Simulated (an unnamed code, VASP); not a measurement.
# Nb2Sn: VASP beside the unnamed code

Contents of INCAR:

```
SYSTEM = Nb2Sn
PREC = Accurate
ENCUT = 520
EDIFF = 1E-6
ISMEAR = 0
SIGMA = 0.1
LREAL = .False.
LASPH = .True.
NELM = 100
ALGO = Fast
ISIF = 2
LWAVE = .False.
LCHARG = .False.
GGA = PE
NBANDS = 27
```

Contents of KPOINTS:

```
regular mesh
0
Gamma
  6 6 4
  0 0 0
```

POSCAR

```
Nb2Sn
1.0
    3.4633361428      0.0000000000      0.0000000000
   -1.7316680714      2.9993370815      0.0000000000
    0.0000000000      0.0000000000      5.5067509296
Nb Sn
2 1
Direct
    0.6666666667      0.3333333333      0.7504118685
    0.3333333333      0.6666666667      0.2495881315
    0.0000000000      0.0000000000      0.0000000000
```

Input for the unnamed code:

```yaml
crystal:
  lattice:
    - [3.4633361428, 0.0, 0.0]
    - [-1.7316680714, 2.9993370815, 0.0]
    - [0.0, 0.0, 5.5067509296]
  atoms:
    - { symbol: Nb, position: [0.6666666667, 0.3333333333, 0.7504118685] }
    - { symbol: Nb, position: [0.3333333333, 0.6666666667, 0.2495881315] }
    - { symbol: Sn, position: [0.0, 0.0, 0.0] }
basis:
  ecutwfc: 420
kpoints:
  mp_grid: { grid: [6, 6, 4] }
hamiltonian:
  xc: pbe
scf:
  occupations: { method: gaussian, width: 0.1 }
output:
  forces: true
  stress: true
  eigenvalues: true
```

Alike in both runs: task single point; functional PBE; k mesh 6 × 6 × 4; occupations gaussian, width 0.1 eV; no spin polarisation.

|  | VASP | unnamed code |
| --- | --- | --- |
| version | VASP 6.6.1 | unnamed code |
| potentials or method | VASP PAW PBE potentials, release 64 (Nb_sv, Sn_d) | scalar-relativistic, plane waves, PAW |
| plane-wave cutoff (eV) | 520 | 420 |
| valence electrons in the cell | 40 | 40 |

|  | VASP | unnamed code | unnamed code less VASP |
| --- | --- | --- | --- |
| gap on the k mesh at the Fermi level (eV) | none | none | - |
| rms of the force components (eV/Å) | 4.030 | 4.014 | -0.0159 |

Atom by atom the forces differ by 0.016 eV/Å (rms over components). A gap of «none» marks a metal or a gap that the smearing closes. The functional is the same, so the differences come from potentials, cutoffs and numerics.

Caveats: forces of over 1 eV/Å show positions far from the minimum, so gaps and moduli don't describe the material at rest.
